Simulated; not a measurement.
SnSe2:

```xyz
3
Lattice="3.8110 0.0000 0.0000 -1.9055 3.3004 0.0000 0.0000 0.0000 6.1360" Properties=species:S:1:pos:R:3 pbc="T T T"
Sn    0.0000    0.0000    0.0000
Se    1.9055    1.1001    4.6081
Se    0.0000    2.2003    1.5279
```

| Item | Value |
| --- | --- |
| Program | unnamed code |
| Task | relaxation of cell and atoms |
| Functional | revPBE0 |
| Potentials or basis | built-in PAW |
| Cutoff | 420 eV (not typed: the program's choice for these potentials) |
| k mesh | 4 × 4 × 3 |
| Occupations | fermi-dirac, width 0.05 eV |
| Spin | no spin polarisation |

At the start: volume 25.73 Å³/atom.

Where does the relaxation end?

It ends after 19 steps and the volume is 37.40 Å³/atom (+45.4 %); space group P-3m1 (No. 164, to 0.05 Å).

Step by step:
```tsv
step	energy change (eV)	largest force (eV/Å)	volume (Å³)
1	0.0000	0.2799	77.18
2	-0.0506	0.3246	86.29
3	-0.0847	0.0871	86.81
4	-0.0967	0.0133	87.06
5	-0.1053	0.0587	89.41
6	-0.1092	0.0341	92.30
7	-0.1094	0.0000	92.97
8	-0.1188	0.0032	92.97
9	-0.1221	0.0019	95.04
10	-0.1251	0.0042	97.93
11	-0.1268	0.0441	101.78
12	-0.1266	0.0259	105.20
13	-0.1270	0.0003	104.40
14	-0.1305	0.0019	104.40
15	-0.1306	0.0382	106.93
16	-0.1306	0.0190	109.33
17	-0.1304	0.0059	111.05
18	-0.1302	0.0051	112.19
19	-0.1319	0.0043	112.19
```

Final structure:
```xyz
3
Lattice="3.8645 0.0000 0.0000 -1.9322 3.3467 0.0000 0.0000 0.0000 8.6748" Properties=species:S:1:pos:R:3 pbc="T T T"
Sn    0.0000    0.0000    0.0000
Se    1.9322    1.1156    7.1241
Se    0.0000    2.2311    1.5506
```

Caveat: the k mesh is coarse (spacing up to 0.48 Å⁻¹), so the values aren't converged; the volume moved by over 15 %; the plane-wave basis is chosen anew once the cell has moved, so the energies of steps on either side of that aren't comparable; the volume moved by +45 % from the deposited cell, more than functionals usually miss; the PAW data sets come from PBE, with cores solved anew for the run's functional, which leaves a small shift of forces and pressure.

Timing: the revPBE0 cell relaxation behind this (3 atoms in its input) needed 6.4 min of wall time on 2 threads of Arm Neoverse V1, with a peak memory of 1.5 GiB. The command was `dft run input.yaml --threads 2 --pin off --max-ram 5632MiB --backend cpu --events-out ev --progress --plain --runs-dir out`. The host was shared, so the time is rough. The program was a development build.
